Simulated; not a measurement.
All numbers below come from DFT PBE, scalar-relativistic, plane waves, PAW. Settings: cutoff 420 eV, Γ-centred meshes no coarser than 0.19 Å⁻¹ for metals and 0.3 Å⁻¹ for insulators (2π included), Gaussian smearing.

Temperature and zero-point effects are left out. Only the structures computed here compete, so a lower one can exist. For metals, differences of a few meV/atom aren't resolved. Spin–orbit coupling is left out. No run is spin-polarised.

5 distinct structures were compared, and 3 of them are shown here.

Question: Order these relaxed structures of MgAu by energy, lowest first, with the energy over the lowest of them.
A.

```
Mg Au
1.0
     3.30552    0.00000    0.00000
     0.00000    3.30552    0.00000
     0.00000    0.00000    3.30552
Mg Au
1 1
Direct
  0.50000 0.50000 0.50000
  0.00000 0.00000 0.00000
```

B.

```
Mg Au
1.0
     4.66125    0.00000    0.00000
    -2.33062    4.03676    0.00000
     0.00000    0.00000    5.43591
Mg Au
2 2
Direct
  0.33333 0.66667 0.75000
  0.66667 0.33333 0.25000
  0.33333 0.66667 0.25000
  0.66667 0.33333 0.75000
```

C.

```
Mg Au
1.0
     0.00000    2.76016    2.76016
     2.76016    0.00000    2.76016
     2.76016    2.76016    0.00000
Mg Au
1 1
Direct
  0.00000 0.00000 0.00000
  0.50000 0.50000 0.50000
```

Answer: A (0 meV/atom), C (240 meV/atom), B (390 meV/atom).

Time and hardware: 12 of the runs behind this (PBE cell relaxation) took 5.7 s to 3.1 min of wall time each (median 30 s), on 1 to 4 threads of various Arm Neoverse and Intel Xeon processors (where recorded). Launch command of the longest: `dft run input.yaml --threads 1 --pin off --max-ram 2560MiB --backend cpu --events-out ev --progress --plain --runs-dir out`. Some hosts were shared, and the program was a development build.
